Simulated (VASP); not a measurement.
The system is ZrPbO3.

```
CELL_PARAMETERS angstrom
4.11725 0.00000 0.00000
0.00000 2.93100 2.99626
0.00000 -2.93100 2.99626
ATOMIC_POSITIONS crystal
Zr 0.50000 0.50799 0.50799
Pb 0.00000 0.95077 0.95077
O 0.50000 0.02888 0.56178
O 0.50000 0.56178 0.02888
O 0.00000 0.55758 0.55758
```

The cell comes from a database or a generator and needn't be the stable form of this composition.

Base run:

- Program: VASP 6.6.1
- Functional: r2SCAN
- Potentials or basis: VASP PAW PBE potentials, release 64 (Zr_sv, Pb_d, O)
- Cutoff: 520 eV
- k mesh: 6 × 6 × 6
- Occupations: gaussian, width 0.02 eV
- Spin: no spin polarisation

Its results: band gap on the k mesh 3.10 eV, indirect (least direct gap 3.35 eV).

Problem. The run is repeated on the same cell with these changes: functional from r2SCAN to TB-mBJ. What comes out?

Solution. Band gap on the k mesh 3.77 eV, indirect (least direct gap 4.02 eV).

Caveats: spin-orbit coupling is left out, which as a rule narrows the gap of such compounds by several tenths of an eV.

Wall time of the runs with 5 atoms in the input: TB-mBJ band structure, 6.5 min; r2SCAN band structure, 9.9 min. They ran on one MPI rank of Intel Xeon Platinum 8559C (Emerald Rapids). The times give a sense of scale, and aren't a controlled comparison. The hosts were shared with other jobs.
